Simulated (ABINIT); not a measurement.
Crystal: CuPd.

```
CELL_PARAMETERS angstrom
1.35458 0.78207 4.21895
-1.35458 0.78207 4.21895
0.00000 -1.56413 4.21895
ATOMIC_POSITIONS crystal
Pd 0.50000 0.50000 0.50000
Cu 0.00000 0.00000 0.00000
```

The cell comes from a database or a generator and needn't be the stable form of this composition.

```yaml
Program: ABINIT 10.8.3 (patched build)
Task: relaxation of cell and atoms
Functional: LDA
Potentials_or_basis: JTH PAW LDA v2.0
Cutoff: 707 eV
k_mesh: 9 × 9 × 9
Occupations: fermi-dirac, width 0.05 eV
Spin: no spin polarisation
```

At the start: pressure -10.0 GPa; volume 13.41 Å³/atom.

Q: Where does the relaxation end?

A: Over 7 steps the energy falls by 25.1 meV/atom and the volume is 12.67 Å³/atom (-5.5 %); space group R-3m (No. 166, to 0.05 Å).

The path:
| step | energy change (eV) | largest force (eV/Å) | pressure (GPa) | volume (Å³) |
| --- | --- | --- | --- | --- |
| 1 | 0.0000 | 0.0000 | -9.99 | 26.82 |
| 2 | -0.0385 | 0.0000 | -4.90 | 26.01 |
| 3 | -0.0494 | 0.0000 | 0.64 | 25.27 |
| 4 | -0.0497 | 0.0000 | 0.10 | 25.34 |
| 5 | -0.0501 | 0.0000 | -0.23 | 25.37 |
| 6 | -0.0502 | 0.0000 | -0.14 | 25.36 |
| 7 | -0.0502 | 0.0000 | -0.03 | 25.35 |

Final structure:
```xyz
2
Lattice="1.3234 0.7640 4.1783 -1.3234 0.7640 4.1783 0.0000 -1.5281 4.1783" Properties=species:S:1:pos:R:3 pbc="T T T"
Pd    0.0000    0.0000    6.2675
Cu    0.0000    0.0000    0.0000
```

Caveat: the atomic spheres overlap.

Time and hardware: the LDA cell relaxation behind this (2 atoms in its input) needed 45 min of wall time on one thread of Arm Neoverse V1. The command was `abinit run.abi > log 2>&1`. The host was shared with other jobs.
